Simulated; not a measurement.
# InTe: equation of state, part 2 of 2

Aim: scale the cell of InTe up and down at fixed shape and fractional positions, and get the equilibrium volume and bulk modulus with LAPW, PAW and all-electron datasets made for the crystal.

DFT r²SCAN; a Materials Project cell. «Crystal datasets» are all-electron PAW datasets made for this crystal. The steps go on from the part before.

### 10 Volume × 1.04, PAW

Input file input.yaml:

```yaml
crystal:
  lattice:
    - [0.0, 3.1608829188, 3.1608829188]
    - [3.1608829188, 0.0, 3.1608829188]
    - [3.1608829188, 3.1608829188, 0.0]
  atoms:
    - { symbol: In, position: [0.0, 0.0, 0.0] }
    - { symbol: Te, position: [0.5, 0.5, 0.5] }
kpoints:
  mp_grid: { grid: [9, 9, 9] }
scf:
  occupations: { method: fermi_dirac, width: 0.08 }
hamiltonian:
  xc: r2scan
  pseudopotentials: { kind: paw }
output:
  forces: true
  stress: true
  eigenvalues: true
  efg: { contact_densities: true }
```

The log of the run (excerpt; [...] marks lines left out):

```text
In, Te: output.efg is read without spin–orbit coupling, which moves field gradients at and beside such atoms by some per cent and up to a factor of two; PAW files take it under magnetization.noncollinear and magnetization.spin_orbit
[...]
Pseudopotentials: kind: paw
Pseudopotential: In, paw, valence charge 13, recommended cutoff 500 eV (meta_gga)
Pseudopotential: Te, paw, valence charge 16, recommended cutoff 500 eV (meta_gga)
Functional definition: r2SCAN
[...]
Crystal: 2 atoms, lattice volume = 63.162 Å³
Basis set: ecut = 500 eV, 1639 PW (Γ), exchange–correlation on 144×144×144 points (64 copies of the dense FFT grid, shifted against one another)
Bands: 19, of which v1, the nominal top of the filled ones, is band 15 counted from 1 (14 counted from 0)
Symmetry: 48 space group operations
Space group: Fm-3m (ITA 225), of the structure as read, at distance tolerance 4.0e-5 Å
[...]
  atom   1  In    -0.00000000     0.00000000    -0.00000000
  atom   2  Te     0.00000000    -0.00000000     0.00000000
[...]
--- Stress (GPa, compression-positive) ---
       -1.667237      -0.000000      -0.000000
       -0.000000      -1.667237       0.000000
       -0.000000      -0.000000      -1.667237
  P = ⅓ Tr σ = -1.6672 GPa (-16.672 kbar)
--- PAW observables at the nuclei: V_zz in 10²¹ V/m², potentials from the cell's mean, atoms counted from 1 ---
  atom   1  In V_zz =    -0.000000   η = 0.0000   by run symmetry: forbidden
            electrostatic potential = -7938.317312 V   contact ρ = 1132336.665092 e/Å³
  atom   2  Te V_zz =    +0.000000   η = 0.0000   by run symmetry: forbidden
            electrostatic potential = -8647.860946 V   contact ρ = 1467825.710723 e/Å³
--- Band table (eV; the first three rows and the last of 35) ---
  k-point 0: bands = ["-29.0803", "-29.0803", "-29.0762", "-29.0762", "-29.0762", "-6.6025", "-6.6025", "-6.5863", "-6.5863", "-6.5863", "-3.9546", "6.3851", "6.9994", "6.9994", "6.9994", "14.1426", "14.1426", "14.1426", "14.6420"]
[...]
```

Run time: 11 s. Hardware: 1 thread, shared host.

Result: pressure -1.67 GPa; no gap.

### 11 Volume × 1.04, crystal datasets

input.yaml, as its differences from that of step 10:

```diff
@@ -14,3 +14,3 @@
   xc: r2scan
-  pseudopotentials: { kind: paw }
+  pseudopotentials: { kind: all_electron, datasets: crystal }
 output:
```

The log of the run (excerpt; [...] marks lines left out):

```text
[...]
In, Te: output.efg is read without spin–orbit coupling, which moves field gradients at and beside such atoms by some per cent and up to a factor of two; PAW files take it under magnetization.noncollinear and magnetization.spin_orbit
[...]
Pseudopotentials: kind: all_electron
Pseudopotential: In, paw, valence charge 13, recommended cutoff 240 eV (normal), Koelling and Harmon's equation, gaussian nucleus
Pseudopotential: Te, paw, valence charge 16, recommended cutoff 240 eV (normal), Koelling and Harmon's equation, gaussian nucleus
Functional definition: r2SCAN
[...]
Crystal: 2 atoms, lattice volume = 63.162 Å³
Basis set: ecut = 240 eV, 531 PW (Γ), exchange–correlation on 90×90×90 points (27 copies of the dense FFT grid, shifted against one another)
Bands: 19, of which v1, the nominal top of the filled ones, is band 15 counted from 1 (14 counted from 0)
[...]
  atom   1  In    -0.00000000    -0.00000000     0.00000000
  atom   2  Te    -0.00000000     0.00000000    -0.00000000
[...]
--- Stress (GPa, compression-positive) ---
       -1.662266      -0.000000      -0.000000
       -0.000000      -1.662266       0.000000
        0.000000      -0.000000      -1.662266
  P = ⅓ Tr σ = -1.6623 GPa (-16.623 kbar)
--- PAW observables at the nuclei: V_zz in 10²¹ V/m², potentials from the cell's mean, atoms counted from 1 ---
  atom   1  In V_zz =    -0.000000   η = 0.0000   by run symmetry: forbidden
            electrostatic potential = -7938.011137 V   contact ρ = 1131122.537710 e/Å³
  atom   2  Te V_zz =    -0.000000   η = 0.0000   by run symmetry: forbidden
            electrostatic potential = -8648.107725 V   contact ρ = 1466083.377358 e/Å³
--- Band table (eV; the first three rows and the last of 35) ---
  k-point 0: bands = ["-26.6375", "-26.6375", "-26.6335", "-26.6335", "-26.6335", "-4.1716", "-4.1716", "-4.1561", "-4.1561", "-4.1561", "-1.5084", "8.8334", "9.4417", "9.4417", "9.4417", "16.5873", "16.5873"]
[...]
```

It took 14 s on 1 thread, shared host.

In short: pressure -1.66 GPa; no gap.

### 12 All volumes together

The rows at scale 1 come from earlier runs of the unscaled cell with the same settings.

```
          method  volume (Å³/atom)  F above the lowest (meV/atom)  pressure (GPa)
            LAPW            29.152                            7.2            2.03
            LAPW            29.759                            1.7            0.93
            LAPW            30.366                            0.0           -0.04
            LAPW            30.974                            1.8           -0.90
            LAPW            31.581                            6.7           -1.66
             PAW            29.152                            7.2            2.02
             PAW            29.759                            1.6            0.92
             PAW            30.366                            0.0           -0.05
             PAW            30.974                            1.8           -0.91
             PAW            31.581                            6.7           -1.67
crystal datasets            29.152                              –            2.03
crystal datasets            30.366                              –           -0.04
crystal datasets            31.581                              –           -1.66
```

### 13 What came out

This closing draws on all 2 parts.

| quantity | value |
| --- | --- |
| equilibrium volume (LAPW) | 30.341 Å³/atom |
| bulk modulus (LAPW) | 46 GPa |
| its pressure derivative (LAPW) | 5.0 |
| equilibrium volume (PAW) | 30.336 Å³/atom |
| bulk modulus (PAW) | 46 GPa |
| its pressure derivative (PAW) | 5.0 |

**Reading.** A third-order Birch-Murnaghan fit to the LAPW pressures puts zero pressure at 30.34 Å³/atom, less than 0.1 % from the given cell, with a bulk modulus of 46 GPa. PAW's volume lies -0.02 % and its modulus less than 0.1 % from LAPW's. No thermal or zero-point expansion is included. Spin-orbit coupling is left out, though the cell holds Te; in elements this heavy it can shift bands and gaps by tenths of an eV.
